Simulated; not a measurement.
# Zn (Fm-3m): a series of runs, part 2 of 2

Earlier steps stand in the parts before.

## (3) Relaxation of cell and atoms, PBEsol, target pressure 20 GPa, at which the enthalpy is minimised

input.yaml reads:

```yaml
crystal:
  lattice:
    - [0.0, 1.964776, 1.964776]
    - [1.964776, 0.0, 1.964776]
    - [1.964776, 1.964776, 0.0]
  atoms:
    - { symbol: Zn, position: [0.0, 0.0, 0.0] }
hamiltonian:
  xc: pbesol
  pseudopotentials: { kind: paw }
kpoints:
  mp_grid: { grid: [12, 12, 12] }
scf:
  occupations: { method: fermi_dirac, width: 0.05 }
output:
  forces: true
  stress: true
  eigenvalues: true
  write_density: true
  write_potential: true
  elf: true
  volumetric_format: npy
relax:
  f_tol: 0.01
  max_steps: 40
  cell: { stress_tol: 0.05, p_target: 20.0 }
```

Potentials or basis: built-in PAW.

Started as:

```console
$ dft run input.yaml --threads 2 --pin off --max-ram 5632MiB --backend cpu --events-out ev --progress --plain --runs-dir out
```

What it wrote:

```text
Warning: RAYON_NUM_THREADS=2 ignored (pool sized by the plan → 2); use --threads N
Engine: dft, x86_64-unknown-linux-gnu
Pseudopotentials: kind: paw
Pseudopotential: Zn, paw, valence charge 12, recommended cutoff 420 eV (normal), Zn.paw
Functional definition: PBEsol
  exchange = pbesol_x
  correlation = pbesol_c
Crystal: 1 atoms, lattice volume = 15.169 Å³
Basis set: ecut = 420 eV, 307 PW (Γ), exchange–correlation on 40×40×40 points (8 copies of the dense FFT grid, shifted against one another)
Bands: 10, of which v1, the nominal top of the filled ones, is band 6 counted from 1 (5 counted from 0)
Symmetry: 48 space group operations
Space group: Fm-3m (ITA 225), of the structure as read, at distance tolerance 2.5e-5 Å
k-points: 72 of 1728
Non-local potential: Zn, projectors of the file, l = 0: 2, l = 1: 2, l = 2: 3, l = 3: 1
PAW form: soft (Blöchl's): semilocal exchange-correlation on the pseudo side does not see the compensation charge
PAW frozen core: Zn, regenerated for the run's functional, and the local potential with it (the file was generated under x = pbe(κ = 0.804, μ = 0.2195149727645171), c = pbe(β = 0.06672455060314922))
PAW one-centre angular grid: Zn, 590 points (default); XC on 64 Gauss nodes
Initial density: superposition of atomic densities (neutral atoms: chi_scale 0, normalization atom), corrected by the library's trained network
Initial wavefunctions: pseudopotential atomic-orbital guess
Functional: x = pbesol(κ = 0.804, μ = 0.12345679012345678), c = pbesol(β = 0.046)
SCF iter   1: F=—  HF=-3280.854729 eV  |F-HF|=—  |Δ(HF+E_count)|=         —  Δρ=3.76e-3  dr2=1.00e-3  ethr=1.77e-3  ⟨swp⟩=4.9  Hψ=4645  notcnv=0
preconditioner: auto → none  [insulator: Δε(μ)=0.145 eV  Ē_g=16.956 eV  σ=0.050 eV  W_gap=0.56  n_scr=0 (ndim 8)  ℏωp=33.0 eV  f_vac=0.000  D(μ)=0.39/eV (n_scr^D=0)  ε∞_Penn≈4.8]
SCF iter   2: F=—  HF=-3280.854181 eV  |F-HF|=—  |Δ(HF+E_count)|=   5.48e-4  Δρ=8.27e-4  dr2=7.06e-5  ethr=8.33e-6  ⟨swp⟩=2.0  Hψ=1972  notcnv=0
SCF iter   3: F=—  HF=-3280.854113 eV  |F-HF|=—  |Δ(HF+E_count)|=   6.80e-5  Δρ=6.81e-4  dr2=2.69e-5  ethr=5.88e-7  ⟨swp⟩=2.0  Hψ=1151  notcnv=0
SCF iter   4: F=—  HF=-3280.854122 eV  |F-HF|=—  |Δ(HF+E_count)|=   8.79e-6  Δρ=3.37e-4  dr2=1.01e-5  ethr=2.24e-7  ⟨swp⟩=2.0  Hψ=1137  notcnv=0
SCF iter   5: F=—  HF=-3280.854120 eV  |F-HF|=—  |Δ(HF+E_count)|=   2.57e-6  Δρ=2.10e-4  dr2=3.84e-6  ethr=8.45e-8  ⟨swp⟩=1.1  Hψ=736  notcnv=0
SCF iter   6: F=—  HF=-3280.854118 eV  |F-HF|=—  |Δ(HF+E_count)|=   1.40e-6  Δρ=4.26e-5  dr2=1.58e-7  ethr=3.20e-8  ⟨swp⟩=2.4  Hψ=1142  notcnv=0
SCF iter   7: F=-3280.854118 eV  HF=-3280.854118 eV  |F-HF|=2.05e-9  |Δ(HF+E_count)|=   5.37e-8  Δρ=4.94e-6  dr2=2.06e-9  ethr=8.33e-10  ⟨swp⟩=8.0  Hψ=4346  notcnv=0
SCF 1 converged in 7 iterations: F = -3280.854118 eV  dr2 = 2.06e-9
relax step   1: F+E_penalty+E_count = -3280.85411821 eV  Δ(F+E_penalty+E_count) = +0.000e0 eV  max|allowed force component| = 0.000e0 eV/Å  Δτ_max = 0.0000 Å  P = -5.192 GPa  Ω = 15.169 Å³  (7 SCF iters, dr2 threshold 1.00e-7 eV, accepted)
Crystal: 1 atoms, lattice volume = 13.057 Å³
Basis set: ecut = 420 eV, 259 PW (Γ), exchange–correlation on 40×40×40 points (8 copies of the dense FFT grid, shifted against one another)
Initial density: handed on by an earlier stage of this run
Initial wavefunctions: those handed on with the density
iter 1 solved again at ethr=2.55e-4 eV; its pass at ethr=3.10e-3 eV (dr2=3.06e-2 eV) is discarded
SCF iter   1: F=—  HF=-3280.859767 eV  |F-HF|=—  |Δ(HF+E_count)|=         —  Δρ=1.90e-2  dr2=3.10e-2  ethr=2.55e-4  ⟨swp⟩=1.0  Hψ=7038  notcnv=0
preconditioner: auto → none  [insulator: Δε(μ)=0.179 eV  Ē_g=18.276 eV  σ=0.050 eV  W_gap=0.54  n_scr=0 (ndim 8)  ℏωp=35.6 eV  f_vac=0.000  D(μ)=0.19/eV (n_scr^D=0)  ε∞_Penn≈4.8]
SCF iter   2: F=—  HF=-3280.852969 eV  |F-HF|=—  |Δ(HF+E_count)|=   6.80e-3  Δρ=7.66e-3  dr2=3.12e-3  ethr=2.55e-4  ⟨swp⟩=2.6  Hψ=1508  notcnv=0
SCF iter   3: F=—  HF=-3280.849636 eV  |F-HF|=—  |Δ(HF+E_count)|=   3.33e-3  Δρ=2.22e-3  dr2=5.53e-4  ethr=2.60e-5  ⟨swp⟩=2.0  Hψ=1952  notcnv=0
SCF iter   4: F=—  HF=-3280.849388 eV  |F-HF|=—  |Δ(HF+E_count)|=   2.49e-4  Δρ=2.76e-4  dr2=6.39e-6  ethr=4.61e-6  ⟨swp⟩=2.0  Hψ=1113  notcnv=0
SCF iter   5: F=—  HF=-3280.849393 eV  |F-HF|=—  |Δ(HF+E_count)|=   5.17e-6  Δρ=5.26e-5  dr2=1.11e-7  ethr=5.33e-8  ⟨swp⟩=2.0  Hψ=1097  notcnv=0
[... 49 lines left out ...]
preconditioner: auto → none  [metal: Δε(μ)=0.166 eV  Ē_g=19.286 eV  σ=0.050 eV  W_gap=0.49  n_scr=0 (ndim 8)  ℏωp=37.0 eV  f_vac=0.000  D(μ)=0.18/eV (n_scr^D=0)]
SCF iter   2: F=—  HF=-3280.768139 eV  |F-HF|=—  |Δ(HF+E_count)|=   1.10e-6  Δρ=1.87e-5  dr2=1.66e-8  ethr=1.41e-9  ⟨swp⟩=2.0  Hψ=1135  notcnv=0
SCF iter   3: F=-3280.768139 eV  HF=-3280.768139 eV  |F-HF|=2.81e-9  |Δ(HF+E_count)|=   1.97e-8  Δρ=6.12e-6  dr2=3.71e-9  ethr=7.22e-11  ⟨swp⟩=7.2  Hψ=3630  notcnv=0
SCF 7 converged in 3 iterations: F = -3280.768139 eV  dr2 = 3.71e-9
relax step   7: F+E_penalty+E_count = -3280.76813945 eV  Δ(F+E_penalty+E_count) = +4.824e-4 eV  max|allowed force component| = 0.000e0 eV/Å  Δτ_max = 0.0000 Å  P = +20.000 GPa  Ω = 12.118 Å³  energy of the carried Pulay correction = +3.472e-6 eV  (3 SCF iters, dr2 threshold 8.67e-9 eV, accepted)
iter 1 solved again at ethr=1.07e-9 eV; its pass at ethr=3.10e-3 eV (dr2=1.29e-7 eV) is discarded
SCF iter   1: F=—  HF=-3280.768140 eV  |F-HF|=—  |Δ(HF+E_count)|=         —  Δρ=6.23e-6  dr2=3.83e-9  ethr=1.07e-9  ⟨swp⟩=4.1  Hψ=7426  notcnv=0
preconditioner: auto → none  [metal: Δε(μ)=0.166 eV  Ē_g=19.287 eV  σ=0.050 eV  W_gap=0.49  n_scr=0 (ndim 8)  ℏωp=37.0 eV  f_vac=0.000  D(μ)=0.18/eV (n_scr^D=0)]
SCF iter   2: F=—  HF=-3280.768139 eV  |F-HF|=—  |Δ(HF+E_count)|=   1.05e-6  Δρ=1.89e-6  dr2=1.20e-10  ethr=3.19e-11  ⟨swp⟩=2.4  Hψ=1155  notcnv=0
SCF iter   3: F=—  HF=-3280.768139 eV  |F-HF|=—  |Δ(HF+E_count)|=  1.70e-10  Δρ=1.24e-6  dr2=1.52e-10  ethr=1.00e-12  ⟨swp⟩=6.8  Hψ=3785  notcnv=0
SCF iter   4: F=—  HF=-3280.768139 eV  |F-HF|=—  |Δ(HF+E_count)|=  2.55e-11  Δρ=4.78e-7  dr2=7.77e-12  ethr=1.00e-12  ⟨swp⟩=4.0  Hψ=3259  notcnv=0
SCF iter   5: F=-3280.768139 eV  HF=-3280.768139 eV  |F-HF|=0.00e0  |Δ(HF+E_count)|=  2.00e-11  Δρ=9.15e-8  dr2=3.60e-13  ethr=1.00e-12  ⟨swp⟩=4.9  Hψ=2612  notcnv=0
SCF 8 converged in 5 iterations: F = -3280.768139 eV  dr2 = 3.60e-13
relax step   8: F+E_penalty+E_count = -3280.76813945 eV  Δ(F+E_penalty+E_count) = -1.104e-9 eV  max|allowed force component| = 0.000e0 eV/Å  Δτ_max = 0.0000 Å  P = +20.000 GPa  Ω = 12.118 Å³  stress off target by 3.00e-4 GPa  SCF on the basis re-selected at this cell (its energy is not comparable with the rows above)  (5 SCF iters)
basis re-selected at this cell: Δ(F+E_penalty+E_count) = -1.104e-9 eV, ΔP = +0.000 GPa vs the last step (what re-selecting the basis moved, of the pressure what is left beyond the Pulay correction that the steps carried, after the strain that the cell walked since its last selection, with what the two solves' SCF thresholds leave and, on support functions, any second-order correction that the steps lacked; it is no measure of the basis error at this ecutwfc). This SCF's stress stands 3.00e-4 GPa from its target on what of the cell is left free (relax.cell.stress_tol is 5.00e-2 GPa) and its largest allowed force component is 0.00e0 eV/Å (relax.f_tol is 1.00e-2 eV/Å): within both
SCF converged after 5 iterations
Free energy (F): -3280.768139 eV
Harris-Foulkes:  -3280.768139 eV  (|F-HF|=0.00e0)
Internal energy: -3280.766634 eV  (E = F + TS)
E sigma→0 (E₀):  -3280.767387 eV
Entropy (-TS):   -0.001505 eV (-1.505 meV/atom)
Fermi energy:    14.783291 eV
--- Per-component energies (eV) ---
  E_band       = 84.957940
  E_kinetic    = 133.807123
  E_local      = -1379.991521  (includes V_loc(G=0)·N_el)
  E_nonlocal   = 610.360449
  E_hartree    = 582.051782
  E_xc         = -138.231262
  E_vxc        = -55.799328  (∫ρ·V_xc dr)
  E_paw        = -1785.867561  (= ΣΔE_a)
  E_vpaw       = -387.521936  (= ΣTr[D̂ρ^β])
  E_aug_tail   = -0.000385  (compensation charges beyond the density's cutoff)
  E_ewald      = -1303.692615
  E_core_change = 0.797355  (= ΣΔE_core)
  E_smearing   = -0.001505  (= −TS)
  E_closure    = 0.000000  (closes the sum)
  Σ components = -3280.768139   (vs F -3280.768139, Δ=0.00e0)
--- Forces (eV/Å), atoms counted from 1 ---
  atom   1  Zn     0.00000000     0.00000000    -0.00000000
  max |Σ_I F_I| component: 7.81e-32 eV/Å
--- Stress (GPa, compression-positive) ---
       20.000300       0.000000       0.000000
        0.000000      20.000300       0.000000
        0.000000       0.000000      20.000300
  P = ⅓ Tr σ = 20.0003 GPa (200.003 kbar)
--- Band table (eV; the first three rows and the last of 72) ---
  k-point 0: bands = ["2.3041", "6.3606", "6.3606", "6.3606", "6.9451", "6.9451", "34.6673", "35.9946", "35.9946", "35.9946"]
  k-point 1: bands = ["2.5488", "6.3314", "6.3950", "6.3950", "6.9345", "6.9345", "31.9378", "35.0201", "35.1894", "35.1894"]
  k-point 2: bands = ["3.2554", "6.2816", "6.4639", "6.4639", "6.9336", "6.9336", "27.4339", "34.1174", "34.1174", "34.7609"]
  k-point 71: bands = ["5.7565", "6.1464", "6.1464", "6.9609", "7.4735", "17.0504", "17.0504", "19.0790", "19.1234", "39.3383"]
--- Relaxed structure (6 steps of the walk, 6 accepted, 2 SCFs on fresh bases) ---
  F+E_penalty+E_count = -3280.76813945 eV   max|allowed force component| = 0.000e0 eV/Å   (the final SCF, on the basis selected at the relaxed cell)
  cell:  # Å, volume = 12.1184 Å³
    - [1.1496433174107053e-33, 1.823078505498521, 1.8230785054985212]
    - [1.8230785054985212, 4.2992201278692695e-34, 1.8230785054985212]
    - [1.8230785054985212, 1.823078505498521, -6.3055228907082925e-34]
  atoms:
    - { symbol: Zn, position: [0.0, 0.0, 0.0] }
```

v_z.tsv:

```text
# z_ang	v_es[eV]	v_tot[eV]
# format = dft-planar-average/11
# xc	pbesol
# density_cutoff_ev	1680
# datasets	Zn=:simpson_from_first_knot:soft:shift=-765113
# lattice	0.000000000	1.823078505	1.823078505
# lattice	1.823078505	0.000000000	1.823078505
# lattice	1.823078505	1.823078505	-0.000000000
# sites	1
# site	30	0.000000000	0.000000000	0.000000000
0.000000	-1.585896e0	-1.685039e1
0.143235	-1.186641e0	-1.628665e1
0.286469	-2.308117e-2	-1.464394e1
0.429704	1.788171e0	-1.207486e1
0.572938	4.048491e0	-8.870427e0
0.716173	6.546302e0	-5.391563e0
[... 10 lines left out ...]
2.291753	-2.308117e-2	-1.464394e1
2.434988	-1.186641e0	-1.628665e1
```

Run time: 4.1 s. Hardware: 2 threads of AMD EPYC 7R43 (Zen 3), shared host; peak memory 0.33 GiB.

What came out:

- Free energy: -3280.7681 eV
- Relaxed volume: 12.12 Å³/atom
- Relaxed cell: a = 2.578 Å, b = 2.578 Å, c = 2.578 Å, α = 60.00°, β = 60.00°, γ = 60.00°
- Space group after relaxing (to 0.05 Å): Fm-3m (No. 225)
- Energy change on relaxing (the enthalpy is what falls): +86.0 meV/atom
- Ionic steps: 8
- Pressure after relaxing: 20.0 GPa
- Band gap on the k mesh: none (metal or under the smearing width)

Step by step:
```csv
step,energy change (eV),largest force (eV/Å),volume (Å³)
1,0.0000,0.0000,15.17
2,0.0047,0.0000,13.06
3,0.1536,0.0000,11.65
4,0.0769,0.0000,12.18
5,0.0841,0.0000,12.12
6,0.0855,0.0000,12.12
7,0.0860,0.0000,12.12
8,0.0860,0.0000,12.12
```

Final structure:
```
CELL_PARAMETERS angstrom
0.00000 1.82308 1.82308
1.82308 0.00000 1.82308
1.82308 1.82308 0.00000
ATOMIC_POSITIONS crystal
Zn 0.00000 0.00000 0.00000
```

Caveat: the volume moved by over 15 %; the plane-wave basis is chosen anew once the cell has moved, so the energies of steps on either side of that aren't comparable; the PAW data sets come from PBE, with cores solved anew for the run's functional, which leaves a small shift of forces and pressure.

## (4) Relaxation of cell and atoms, PBEsol, target pressure 30 GPa, at which the enthalpy is minimised

Changes to input.yaml since step 3:

```diff
@@ -18,6 +18,2 @@
   eigenvalues: true
-  write_density: true
-  write_potential: true
-  elf: true
-  volumetric_format: npy
 relax:
@@ -25,2 +21,2 @@
   max_steps: 40
-  cell: { stress_tol: 0.05, p_target: 20.0 }
+  cell: { stress_tol: 0.05, p_target: 30.0 }
```

Started as:

```console
$ dft run input.yaml --threads 2 --pin off --max-ram 5632MiB --backend cpu --events-out ev --progress --plain --runs-dir out
```

Wall time 3 s (2 threads of AMD EPYC 7R43 (Zen 3), shared host); peak memory 0.34 GiB.

The run converged. Its results:

```
Free energy                                            : -3280.6794 eV
Relaxed volume                                         : 11.54 Å³/atom
Relaxed cell                                           : a = 2.537 Å, b = 2.537 Å, c = 2.537 Å, α = 60.00°, β = 60.00°, γ = 60.00°
Space group after relaxing (to 0.05 Å)                 : Fm-3m (No. 225)
Energy change on relaxing (the enthalpy is what falls) : +174.7 meV/atom
Ionic steps                                            : 6
Pressure after relaxing                                : 30.0 GPa
Band gap on the k mesh                                 : none (metal or under the smearing width)
```

Step by step:
```csv
step,energy change (eV),largest force (eV/Å),volume (Å³)
1,0.0000,0.0000,15.17
2,0.0047,0.0000,13.06
3,0.2563,0.0000,11.15
4,0.1591,0.0000,11.62
5,0.1730,0.0000,11.54
6,0.1747,0.0000,11.54
```

Final structure:
```
CELL_PARAMETERS angstrom
0.00000 1.79384 1.79384
1.79384 0.00000 1.79384
1.79384 1.79384 0.00000
ATOMIC_POSITIONS crystal
Zn 0.00000 0.00000 0.00000
```

Levels at points of the mesh, in eV from the Fermi level:
```tsv
k point	band 3	band 4	band 5	band 6	band 7	band 8	band 9	band 10
(0.00, 0.00, 0.00)	-8.70	-8.70	-8.06	-8.06	20.11	21.84	21.84	21.84
(0.00, 0.00, -0.50)	-8.72	-7.60	-7.60	-4.46	-1.04	18.34	18.34	18.59
(0.00, -0.50, -0.50)	-7.62	-7.49	-7.49	-2.04	2.62	9.55	9.55	13.69
```

Caveat: the volume moved by over 15 %; the plane-wave basis is chosen anew once the cell has moved, so the energies of steps on either side of that aren't comparable; the PAW data sets come from PBE, with cores solved anew for the run's functional, which leaves a small shift of forces and pressure.

## (5) Summary

```csv
cell,target pressure (GPa),gap on the mesh (eV),pressure (GPa)
relaxed to 10 GPa,10,none,10.0
relaxed to 20 GPa,20,none,20.0
relaxed to 30 GPa,30,none,30.0
```

Alike in all rows: task relaxation of cell and atoms; level PBEsol; potentials or basis built-in PAW; no spin polarisation; k mesh 12 × 12 × 12; cutoff (eV) 420; smearing fermi-dirac 0.05 eV.

Caveats: the volume moved by over 15 %; the plane-wave basis is chosen anew once the cell has moved, so the energies of steps on either side of that aren't comparable; the PAW data sets come from PBE, with cores solved anew for the run's functional, which leaves a small shift of forces and pressure.

Absolute energies hang on the potentials; compare differences alone.
